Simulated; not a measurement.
Collinear states of KTiS₂

Method: DFT PBE, scalar-relativistic, plane waves, PAW.

```xyz
4
Lattice="1.8313 1.0573 7.2969 -1.8313 1.0573 7.2969 0.0000 -2.1146 7.2969" Properties=species:S:1:pos:R:3 pbc="T T T"
K     0.0000    0.0000   10.9453
Ti    0.0000    0.0000    0.0000
S     0.0000    0.0000   15.9686
S     0.0000    0.0000    5.9220
```

```json
{
  "plane-wave cutoff": "420 eV",
  "Γ-centred k-mesh": "12×12×12",
  "occupation rule": "Gaussian smearing, 0.1 eV",
  "list of starting moments (μB, in atom order)": "0 1 0 0",
  "check for lower electronic states after the SCF": "off"
}
```

All runs keep this geometry, which isn't relaxed for the lowest state (largest force there 0.034 eV/Å, pressure -0.2 GPa) and needn't be a stable compound; relaxing each order can shift differences of a few meV. A propagation vector, in units of the reciprocal vectors, doubles the cell, which takes an equally dense mesh. The large starts are 0 2.5 0 0 μB. The small starts are 0 0.5 0 0 μB. Site moments are spin moments in atom-centred spheres that scale with the neighbour distance. The states are those that the runs reached from these starts; a lower one can exist.

| start | ends | energy above lowest (meV/atom) | site moments (μB) | gap on mesh (eV) | P (GPa) |
| --- | --- | --- | --- | --- | --- |
| no spin | non-magnetic | 11.2 | none over 0.05 | metal | -1.0 |
| ferromagnetic | ferromagnetic | 0.35 | Ti +0.72 | metal | -0.2 |
| large parallel starting moments | ferromagnetic | 0.35 | Ti +0.72 | metal | -0.2 |
| antiferromagnetic, doubled cell, propagation vector (0, 0, 1/2) | antiferromagnetic | 10.2 | Ti +0.34, Ti -0.34 | metal | -0.8 |
| antiferromagnetic, doubled cell, propagation vector (0, 1/2, 1/2) | antiferromagnetic | 10.1 | Ti +0.35, Ti -0.35 | metal | -0.8 |
| antiferromagnetic, doubled cell, propagation vector (1/2, 1/2, 1/2) | antiferromagnetic | 0.00 | Ti +0.73, Ti -0.73 | metal | -0.2 |
| small parallel starting moments | ferromagnetic | 0.35 | Ti +0.72 | metal | -0.2 |

Cost: 7 runs of about 15 core-minutes in all, on Arm Neoverse V2 (shared hosts).